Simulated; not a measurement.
# HgS (Fm-3m): a series of runs

Runs on HgS. Level: exchange-only PBE. Tasks: single point, equation of state.

Program: an electronic-structure code. These are calculated values, not measurements. Logs are shortened: lines on timing, memory, paths and dates and some standing lists are left out, and cuts for length are marked.

## (1) Starting point

It takes space group Fm-3m (No. 225, cubic). Conventional cell: a = 5.582 Å, b = 5.582 Å, c = 5.582 Å, α = 90.00°, β = 90.00°, γ = 90.00°. Hg (site symmetry m-3m) has 6 S at 2.79 Å as nearest neighbours. Around S (site symmetry m-3m) lie 6 Hg at 2.79 Å.

Measurements of this composition are mostly on another form, of space group No. 152.

## (2) Single point, exchange-only PBE, 20.43 Å³/atom (volume scaled by 0.94)

File input.yaml:

```yaml
crystal:
  lattice:
    - [0.0, 2.7337946267, 2.7337946267]
    - [2.7337946267, 0.0, 2.7337946267]
    - [2.7337946267, 2.7337946267, 0.0]
  atoms:
    - { symbol: Hg, position: [0.0, 0.0, 0.0] }
    - { symbol: S, position: [0.5, 0.5, 0.5] }
hamiltonian:
  xc: { exchange: pbe, correlation: none }
  pseudopotentials: { kind: paw }
kpoints:
  mp_grid: { grid: [8, 8, 8] }
scf:
  occupations: { method: fermi_dirac, width: 0.05 }
output:
  forces: true
  stress: true
  eigenvalues: true
```

Potentials or basis: built-in PAW.

Launch:

```sh
$ dft run input.yaml --threads 2 --pin off --max-ram 5120MiB --backend cpu --events-out ev --progress --plain --runs-dir out
```

The program printed:

```text
Warning: RAYON_NUM_THREADS=2 ignored (pool sized by the plan → 2); use --threads N
Engine: dft, x86_64-unknown-linux-gnu
Pseudopotentials: kind: paw
Pseudopotential: Hg, paw, valence charge 20, recommended cutoff 420 eV (normal), Hg.paw
Pseudopotential: S, paw, valence charge 6, recommended cutoff 420 eV (normal), S.paw
Functional definition: unnamed
  exchange = pbe_x
  correlation = 0
Crystal: 2 atoms, lattice volume = 40.863 Å³
Basis set: ecut = 420 eV, 821 PW (Γ), exchange–correlation on 54×54×54 points (8 copies of the dense FFT grid, shifted against one another)
Bands: 17, of which v1, the nominal top of the filled ones, is band 13 counted from 1 (12 counted from 0)
Symmetry: 48 space group operations
Space group: Fm-3m (ITA 225), of the structure as read, at distance tolerance 3.4e-5 Å
k-points: 29 of 512
Non-local potential: Hg, projectors of the file, l = 0: 3, l = 1: 2, l = 2: 2, l = 3: 1
Non-local potential: S, projectors of the file, l = 0: 2, l = 1: 2, l = 2: 2
PAW form: soft (Blöchl's): semilocal exchange-correlation on the pseudo side does not see the compensation charge
PAW frozen core: Hg, regenerated for the run's functional, and the local potential with it (the file was generated under x = pbe(κ = 0.804, μ = 0.2195149727645171), c = pbe(β = 0.06672455060314922))
PAW frozen core: S, regenerated for the run's functional, and the local potential with it (the file was generated under x = pbe(κ = 0.804, μ = 0.2195149727645171), c = pbe(β = 0.06672455060314922))
PAW one-centre angular grid: Hg, 590 points (default); XC on 64 Gauss nodes
PAW one-centre angular grid: S, 110 points (default); XC on 64 Gauss nodes
Initial density: superposition of atomic densities (neutral atoms: chi_scale 0, normalization atom), corrected by the library's trained network
Initial wavefunctions: pseudopotential atomic-orbital guess
Functional: x = pbe(κ = 0.804, μ = 0.2195149727645171), c = none
SCF iter   1: F=—  HF=-14564.048360 eV  |F-HF|=—  |Δ(HF+E_count)|=         —  Δρ=9.36e-3  dr2=4.16e-2  ethr=1.77e-3  ⟨swp⟩=5.1  Hψ=2367  notcnv=0
preconditioner: auto → Kerker (q_TF=auto, 2.530 Å⁻¹)  [metal: Δε(μ)=0.086 eV  Ē_g=11.555 eV  σ=0.050 eV  W_gap=0.40  n_scr=14 (ndim 8)  ℏωp=24.6 eV  f_vac=0.004  D(μ)=1.01/eV (n_scr^D=8)]
SCF iter   2: F=—  HF=-14564.038040 eV  |F-HF|=—  |Δ(HF+E_count)|=   1.03e-2  Δρ=3.44e-3  dr2=6.33e-3  ethr=1.60e-4  ⟨swp⟩=2.7  Hψ=989  notcnv=0
SCF iter   3: F=—  HF=-14564.036695 eV  |F-HF|=—  |Δ(HF+E_count)|=   1.35e-3  Δρ=8.96e-4  dr2=4.11e-4  ethr=2.44e-5  ⟨swp⟩=2.5  Hψ=724  notcnv=0
SCF iter   4: F=—  HF=-14564.036785 eV  |F-HF|=—  |Δ(HF+E_count)|=   9.00e-5  Δρ=2.38e-4  dr2=2.85e-5  ethr=1.58e-6  ⟨swp⟩=2.0  Hψ=755  notcnv=0
SCF iter   5: F=—  HF=-14564.036798 eV  |F-HF|=—  |Δ(HF+E_count)|=   1.23e-5  Δρ=6.85e-5  dr2=2.09e-6  ethr=1.09e-7  ⟨swp⟩=2.0  Hψ=714  notcnv=0
SCF iter   6: F=-14564.036800 eV  HF=-14564.036800 eV  |F-HF|=1.17e-7  |Δ(HF+E_count)|=   2.35e-6  Δρ=1.29e-5  dr2=4.98e-8  ethr=3.85e-10  ⟨swp⟩=3.9  Hψ=2502  notcnv=0
SCF 1 converged in 6 iterations: F = -14564.036800 eV  dr2 = 4.98e-8
SCF converged after 6 iterations
Free energy (F): -14564.036800 eV
Harris-Foulkes:  -14564.036800 eV  (|F-HF|=1.17e-7)
Internal energy: -14564.028693 eV  (E = F + TS)
E sigma→0 (E₀):  -14564.032747 eV
Entropy (-TS):   -0.008107 eV (-4.053 meV/atom)
Fermi energy:    12.970091 eV
--- Per-component energies (eV) ---
  E_band       = -371.951966
  E_kinetic    = 710.927062
  E_local      = -2939.779263  (includes V_loc(G=0)·N_el)
  E_nonlocal   = 95.715128
  E_hartree    = 1255.685358
  E_xc         = -291.403560
  E_vxc        = -320.123665  (∫ρ·V_xc dr)
  E_paw        = -10418.743862  (= ΣΔE_a)
  E_vpaw       = -430.058692  (= ΣTr[D̂ρ^β])
  E_aug_tail   = 0.000938  (compensation charges beyond the density's cutoff)
  E_ewald      = -2976.715329
  E_core_change = 0.284835  (= ΣΔE_core)
  E_smearing   = -0.008107  (= −TS)
  E_closure    = -0.000000  (closes the sum)
  Σ components = -14564.036800   (vs F -14564.036800, Δ=0.00e0)
--- Forces (eV/Å), atoms counted from 1 ---
  atom   1  Hg     0.00000000     0.00000000     0.00000000
  atom   2  S      0.00000000    -0.00000000     0.00000000
  max |Σ_I F_I| component: 2.84e-30 eV/Å
--- Stress (GPa, compression-positive) ---
       18.586712      -0.000000      -0.000000
        0.000000      18.586712      -0.000000
       -0.000000      -0.000000      18.586712
  P = ⅓ Tr σ = 18.5867 GPa (185.867 kbar)
--- Band table (eV; the first three rows and the last of 29) ---
  k-point 0: bands = ["-101.2047", "-49.6654", "-49.6654", "-49.6654", "-0.6637", "6.5874", "6.5874", "6.5874", "6.6036", "6.6036", "11.5203", "11.5203", "11.5203", "12.2822", "22.6893", "22.6893", "22.6893"]
  k-point 1: bands = ["-101.2047", "-49.6657", "-49.6654", "-49.6654", "-0.5172", "6.4863", "6.4863", "6.5395", "6.6419", "6.6419", "10.1182", "11.7415", "11.7415", "13.7563", "21.0606", "22.0245", "22.0245"]
  k-point 2: bands = ["-101.2047", "-49.6666", "-49.6656", "-49.6656", "-0.1212", "6.2367", "6.2367", "6.3127", "6.7715", "6.7715", "8.7704", "12.2767", "12.2767", "15.3186", "19.1829", "20.3578", "20.3578"]
  k-point 28: bands = ["-101.2047", "-49.6670", "-49.6670", "-49.6664", "0.5236", "6.1412", "6.5012", "6.5012", "7.0842", "7.5730", "9.1445", "9.4802", "9.4802", "15.2225", "19.4111", "20.5382", "20.5382"]
```

Wall time 0.47 s (2 threads of INTEL XEON PLATINUM 8581C at 2.30GHz (Emerald Rapids), shared host); peak memory 0.36 GiB.

What came out:

- Free energy: -14564.0368 eV
- Pressure: 18.6 GPa
- Band gap on the k mesh: none (metal or under the smearing width)

Caveat: the PAW data sets come from PBE, with cores solved anew for the run's functional, which leaves a small shift of forces and pressure.

## (3) Single point, exchange-only PBE, 20.87 Å³/atom (volume scaled by 0.96)

Changes to input.yaml since step 2:

```diff
@@ -2,5 +2,5 @@
   lattice:
-    - [0.0, 2.7337946267, 2.7337946267]
-    - [2.7337946267, 0.0, 2.7337946267]
-    - [2.7337946267, 2.7337946267, 0.0]
+    - [0.0, 2.7530473358, 2.7530473358]
+    - [2.7530473358, 0.0, 2.7530473358]
+    - [2.7530473358, 2.7530473358, 0.0]
   atoms:
```

Potentials or basis: built-in PAW.

Launch:

```sh
$ dft run input.yaml --threads 2 --pin off --max-ram 5120MiB --backend cpu --events-out ev --progress --plain --runs-dir out
```

It took 0.47 s on 2 threads of INTEL XEON PLATINUM 8581C at 2.30GHz (Emerald Rapids), shared host; peak memory 0.37 GiB.

It converged, with:

```
Free energy            : -14564.1313 eV
Pressure               : 16.3 GPa
Band gap on the k mesh : none (metal or under the smearing width)
```

Caveat: the PAW data sets come from PBE, with cores solved anew for the run's functional, which leaves a small shift of forces and pressure.

## (4) Single point, exchange-only PBE, 21.30 Å³/atom (volume scaled by 0.98)

Changes to input.yaml since step 3:

```diff
@@ -2,5 +2,5 @@
   lattice:
-    - [0.0, 2.7530473358, 2.7530473358]
-    - [2.7530473358, 0.0, 2.7530473358]
-    - [2.7530473358, 2.7530473358, 0.0]
+    - [0.0, 2.7720344692, 2.7720344692]
+    - [2.7720344692, 0.0, 2.7720344692]
+    - [2.7720344692, 2.7720344692, 0.0]
   atoms:
```

Launch:

```sh
$ dft run input.yaml --threads 2 --pin off --max-ram 5120MiB --backend cpu --events-out ev --progress --plain --runs-dir out
```

It took 0.47 s on 2 threads of INTEL XEON PLATINUM 8581C at 2.30GHz (Emerald Rapids), shared host; peak memory 0.37 GiB.

Results (log left out):

```yaml
Free_energy: -14564.2139 eV
Pressure: 14.2 GPa
Band_gap_on_the_k_mesh: none (metal or under the smearing width)
```

Caveat: the PAW data sets come from PBE, with cores solved anew for the run's functional, which leaves a small shift of forces and pressure.

## (5) Single point, exchange-only PBE, 21.74 Å³/atom

Changes to input.yaml since step 4:

```diff
@@ -2,5 +2,5 @@
   lattice:
-    - [0.0, 2.7720344692, 2.7720344692]
-    - [2.7720344692, 0.0, 2.7720344692]
-    - [2.7720344692, 2.7720344692, 0.0]
+    - [0.0, 2.790765, 2.790765]
+    - [2.790765, 0.0, 2.790765]
+    - [2.790765, 2.790765, 0.0]
   atoms:
```

Launch:

```sh
$ dft run input.yaml --threads 2 --pin off --max-ram 5120MiB --backend cpu --events-out ev --progress --plain --runs-dir out
```

It took 0.48 s on 2 threads of INTEL XEON PLATINUM 8581C at 2.30GHz (Emerald Rapids), shared host; peak memory 0.36 GiB.

Results (log left out):

* Free energy: -14564.2859 eV
* Pressure: 12.3 GPa
* Band gap on the k mesh: none (metal or under the smearing width)

Caveat: the PAW data sets come from PBE, with cores solved anew for the run's functional, which leaves a small shift of forces and pressure.

## (6) Single point, exchange-only PBE, 22.17 Å³/atom (volume scaled by 1.02)

Changes to input.yaml since step 5:

```diff
@@ -2,5 +2,5 @@
   lattice:
-    - [0.0, 2.790765, 2.790765]
-    - [2.790765, 0.0, 2.790765]
-    - [2.790765, 2.790765, 0.0]
+    - [0.0, 2.809247426, 2.809247426]
+    - [2.809247426, 0.0, 2.809247426]
+    - [2.809247426, 2.809247426, 0.0]
   atoms:
```

Potentials or basis: built-in PAW.

Launch:

```sh
$ dft run input.yaml --threads 2 --pin off --max-ram 5120MiB --backend cpu --events-out ev --progress --plain --runs-dir out
```

Run time: 0.49 s. Hardware: 2 threads of INTEL XEON PLATINUM 8581C at 2.30GHz (Emerald Rapids), shared host; peak memory 0.37 GiB.

It converged, with:

```yaml
Free_energy: -14564.3483 eV
Pressure: 10.7 GPa
Band_gap_on_the_k_mesh: none (metal or under the smearing width)
```

Caveat: the PAW data sets come from PBE, with cores solved anew for the run's functional, which leaves a small shift of forces and pressure.

## (7) Single point, exchange-only PBE, 22.60 Å³/atom (volume scaled by 1.04)

Changes to input.yaml since step 6:

```diff
@@ -2,5 +2,5 @@
   lattice:
-    - [0.0, 2.809247426, 2.809247426]
-    - [2.809247426, 0.0, 2.809247426]
-    - [2.809247426, 2.809247426, 0.0]
+    - [0.0, 2.8274898036, 2.8274898036]
+    - [2.8274898036, 0.0, 2.8274898036]
+    - [2.8274898036, 2.8274898036, 0.0]
   atoms:
@@ -19 +19,5 @@
   eigenvalues: true
+  write_density: true
+  write_potential: true
+  elf: true
+  volumetric_format: npy
```

Launch:

```sh
$ dft run input.yaml --threads 2 --pin off --max-ram 5120MiB --backend cpu --events-out ev --progress --plain --runs-dir out
```

Wall time 0.6 s (2 threads of INTEL XEON PLATINUM 8581C at 2.30GHz (Emerald Rapids), shared host); peak memory 0.38 GiB.

The run converged. Its results:

| Quantity | Value |
| --- | --- |
| Free energy | -14564.4020 eV |
| Pressure | 9.2 GPa |
| Band gap on the k mesh | none (metal or under the smearing width) |

Caveat: the PAW data sets come from PBE, with cores solved anew for the run's functional, which leaves a small shift of forces and pressure.

## (8) Single point, exchange-only PBE, 23.04 Å³/atom (volume scaled by 1.06)

File input.yaml:

```yaml
crystal:
  lattice:
    - [0.0, 2.8454997784, 2.8454997784]
    - [2.8454997784, 0.0, 2.8454997784]
    - [2.8454997784, 2.8454997784, 0.0]
  atoms:
    - { symbol: Hg, position: [0.0, 0.0, 0.0] }
    - { symbol: S, position: [0.5, 0.5, 0.5] }
hamiltonian:
  xc: { exchange: pbe, correlation: none }
  pseudopotentials: { kind: paw }
kpoints:
  mp_grid: { grid: [8, 8, 8] }
scf:
  occupations: { method: fermi_dirac, width: 0.05 }
output:
  forces: true
  stress: true
  eigenvalues: true
```

Launch:

```sh
$ dft run input.yaml --threads 2 --pin off --max-ram 5120MiB --backend cpu --events-out ev --progress --plain --runs-dir out
```

It took 0.48 s on 2 threads of INTEL XEON PLATINUM 8581C at 2.30GHz (Emerald Rapids), shared host; peak memory 0.37 GiB.

It converged, with:

```yaml
Free_energy: -14564.4479 eV
Pressure: 7.8 GPa
Band_gap_on_the_k_mesh: none (metal or under the smearing width)
```

Caveat: the PAW data sets come from PBE, with cores solved anew for the run's functional, which leaves a small shift of forces and pressure.

## (9) Equation of state, exchange-only PBE

Potentials or basis: built-in PAW.

This step only gathers the single runs of the series.

What came out:

* Equilibrium volume: outside the volumes run

Energy against volume, from the lowest point:
```tsv
volume (Å³/atom)	energy (meV/atom)
20.431	205.55
20.866	158.31
21.301	116.99
21.736	81.00
22.170	49.82
22.605	22.96
23.040	0.00
```

Caveat: the potentials were made for another functional, which shifts forces and pressure.
